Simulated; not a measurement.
**What is wrong with this input? (Co3W)**

Someone meant to compute Co3W with PBE, plane waves and PAW and wrote this input.

```yaml
crystal:
  lattice:
    - [5.1199999708, 0.0, 0.0]
    - [-2.5599999854, 4.4340500421, 0.0]
    - [0.0, 0.0, 4.12]
  atoms:
    - { symbol: Co, position: [0.833, 0.666, 0.25] }
    - { symbol: Co, position: [0.167, 0.833, 0.75] }
    - { symbol: Co, position: [0.334, 0.167, 0.25] }
    - { symbol: Co, position: [0.167, 0.334, 0.75] }
    - { symbol: Co, position: [0.833, 0.167, 0.25] }
    - { symbol: Co, position: [0.666, 0.833, 0.75] }
    - { symbol: W, position: [0.3333333333, 0.6666666667, 0.25], spin: 2.0 }
    - { symbol: W, position: [0.6666666667, 0.3333333333, 0.75] }
basis:
  ecutwfc: 420
kpoints:
  mp_grid: { grid: [12, 12, 10] }
hamiltonian:
  xc: pbe
scf:
  occupations: { method: gaussian, width: 0.1 }
output:
  forces: true
  stress: true
  eigenvalues: true
  populations: true
magnetization:
  spin_polarized: false
```

Command:

```bash
dft run input.yaml --threads 2 --pin off --max-ram 5120MiB --backend cpu --events-out ev --progress --plain --runs-dir out
```

The program printed:

```text
Error: inconsistent input (magnetization.spin_polarized): false but per-atom `spin:`, `per_species`, `initial_magnetization`, `magnetic_field`, or `spin_locking` is set
```

Question: Why did this happen?

Answer: The fault is starting moments without spin polarisation. Moments need two spin channels. The cure is spin polarisation switched on.

The change to the input:

```diff
 crystal:
   atoms:
-    - { symbol: Co, position: [0.833, 0.666, 0.25] }
-    - { symbol: Co, position: [0.167, 0.833, 0.75] }
-    - { symbol: Co, position: [0.334, 0.167, 0.25] }
-    - { symbol: Co, position: [0.167, 0.334, 0.75] }
-    - { symbol: Co, position: [0.833, 0.167, 0.25] }
-    - { symbol: Co, position: [0.666, 0.833, 0.75] }
-    - { symbol: W, position: [0.3333333333, 0.6666666667, 0.25], spin: 2.0 }
-    - { symbol: W, position: [0.6666666667, 0.3333333333, 0.75] }
+    - { symbol: Co, position: [0.833, 0.666, 0.25], spin: 0.44 }
+    - { symbol: Co, position: [0.167, 0.833, 0.75], spin: 0.44 }
+    - { symbol: Co, position: [0.334, 0.167, 0.25], spin: 0.44 }
+    - { symbol: Co, position: [0.167, 0.334, 0.75], spin: 0.44 }
+    - { symbol: Co, position: [0.833, 0.167, 0.25], spin: 0.44 }
+    - { symbol: Co, position: [0.666, 0.833, 0.75], spin: 0.44 }
+    - { symbol: W, position: [0.3333333333, 0.6666666667, 0.25], spin: -0.15 }
+    - { symbol: W, position: [0.6666666667, 0.3333333333, 0.75], spin: -0.15 }
 magnetization:
-  spin_polarized: false
+  spin_polarized: true
```

The mended run converges, with a pressure of -1.74 GPa, a largest force of 0.767 eV/Å, no gap, site moments (μB) Co +0.40 (×6), W -0.14 (×2).

The mended run took 4.2 min on 2 threads of Intel(R) Xeon(R) Processor @ 2.50GHz (Skylake/Cascade Lake), with other jobs on the host, peak memory 1.4 GiB.